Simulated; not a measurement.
A crystal relaxed with r2SCAN has space group I4_1/amd:1 (No. 141) and a = 5.679 Å, c = 11.487 Å.

```json
{"atom": "Ba", "site": "8e", "x": "0.5000", "y": "0.5000", "z": "0.2695"}
{"atom": "N", "site": "4a", "x": "0.0000", "y": "0.0000", "z": "0.0000"}
{"atom": "Xx", "site": "4b", "x": "0.5000", "y": "0.5000", "z": "0.0000"}
```

With r2SCAN the valence top lies at Γ–M (0.54 of the way from Γ) and the conduction bottom at Γ, 0.54 eV higher; the smallest vertical gap, at Γ, is 0.61 eV. HSE06 gives an indirect gap of 1.16 eV, from Γ–M (0.54 of the way from Γ) to Γ; the least direct gap is 1.21 eV at Γ. The PBE0 gap is indirect, 1.84 eV (Γ–M (0.54 of the way from Γ) to Γ), below the direct gap of 1.90 eV at Γ. Meshes: r2SCAN 6×6×6, HSE06 4×4×4, PBE0 4×4×4.

Question: Which element is Xx?
A. H
B. F
C. Br
D. I

Answer: B. Xx is F: Ba₂NF (I4_1/amd) from a database structure. Around Ba lie 3 N at 2.65–2.85 Å and 3 F at 2.85–3.10 Å; around N lie 6 Ba at 2.65–2.85 Å; around F lie 6 Ba at 2.85–3.10 Å.

No spin polarisation and no zero-point or thermal motion.

The runs are scalar-relativistic, without spin-orbit coupling.

Where an edge lies off the special points, it is a point of the mesh or the k point where a search put PBE's edge or least direct gap, reused for the other functionals, whose own edges may lie a little apart.

Wall-clock times with 8 atoms in the input: PBE band structure, 17 s; r2SCAN single point, 24 s; PBE relaxation, 52 s; r2SCAN relaxation, 2.1 min; HSE06 single point, 8.8 min; PBE0 single point, 9.1 min. They ran on 4 threads of Intel Xeon at 2.5 GHz (Skylake/Cascade Lake). The times give a sense of scale, and aren't a controlled comparison. The hosts were shared with other jobs. The program was a development build.
